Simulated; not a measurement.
## C: checking an input

The cell (2 atoms) is C as a measured crystal structure (space group Fd-3m). Source: COD entry 9012305, which need not be the ambient phase.

The calculation used DFT, PBE, PAW, plane waves, scalar-relativistic in a development build ahead of 0.2.0.

```yaml
crystal:
  lattice:
    - [0.0, 1.78339, 1.78339]
    - [1.78339, 0.0, 1.78339]
    - [1.78339, 1.78339, 0.0]
  atoms:
    - { symbol: C, position: [0.5, 0.5, 0.5] }
    - { symbol: C, position: [0.75, 0.75, 0.75] }
hamiltonian:
  xc: pbe
  pseudopotentials: { kind: paw }
basis:
  ecutwfc: 420
kpoints:
  mp_grid: { grid: [14, 14, 14] }
scf:
  occupations: { method: fermi_dirac, width: 0.1 }
  lower_state_search: "off"
  n_extra_bands: 0
  max_iter: 60
output:
  forces: true
  stress: true
```

Gaps of semilocal functionals run low against measured ones.

Command:
```sh
dft run input.yaml --threads 2 --pin off --max-ram 5120MiB --backend cpu --events-out ev --progress --plain --runs-dir out
```

Machine: 2 threads of Intel(R) Xeon(R) 6975P-C (Granite Rapids), on a shared host.

**Question.** Does the program run this input?

**Answer.** No, it refuses it: inconsistent input (scf.n_extra_bands, scf.occupations.method): n_bands = 4 leaves no empty band above the 4 bands per channel that the deck's 8 electrons occupy, and the occupations search for the Fermi level (a smearing at a finite width, or tetrahedra): a level found among occupied bands alone can fill a metal as an insulator [...]

**Question.** What has to change?

**Answer.** The setting at fault is “0 bands beyond the filled ones”: with Fermi–Dirac smearing of 0.1 eV and the automatic number of bands the same cell converges in 6 iterations, with a gap of 4.14 eV on the k-mesh. Changes that cure it: 12 bands beyond the filled ones (6 iterations).
